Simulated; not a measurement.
## SrNbO3: equation of state with PBEsol

SrNbO3:

```
Nb Sr O
1.0
     4.06969    0.00000    0.00000
     0.00000    4.06969    0.00000
     0.00000    0.00000    4.06969
Nb Sr O
1 1 3
Direct
  0.00000 0.00000 0.00000
  0.50000 0.50000 0.50000
  0.50000 0.00000 0.00000
  0.00000 0.00000 0.50000
  0.00000 0.50000 0.00000
```

The cell comes from a database or a generator and needn't be the stable form of this composition.

* Program: an electronic-structure code
* Task: equation of state
* Functional: PBEsol
* Potentials or basis: all-electron LAPW, scalar-relativistic
* Basis error allowed: 0.001 eV/atom
* k mesh: 7 × 7 × 7
* Occupations: fermi-dirac, width 0.05 eV
* Spin: no spin polarisation

* Equilibrium volume: 12.96 Å³/atom
* Bulk modulus: 189 GPa
* Pressure derivative of the bulk modulus: 4.5

Energy against volume, from the lowest point:
| volume (Å³/atom) | energy (meV/atom) |
| --- | --- |
| 12.672 | 4.02 |
| 12.942 | 0.00 |
| 13.211 | 2.66 |
| 13.481 | 11.29 |
| 13.750 | 25.26 |
| 14.020 | 43.98 |
| 14.290 | 66.96 |

All runs of the series together: 68 s on 4 threads of Arm Neoverse V1, with other jobs on the host.
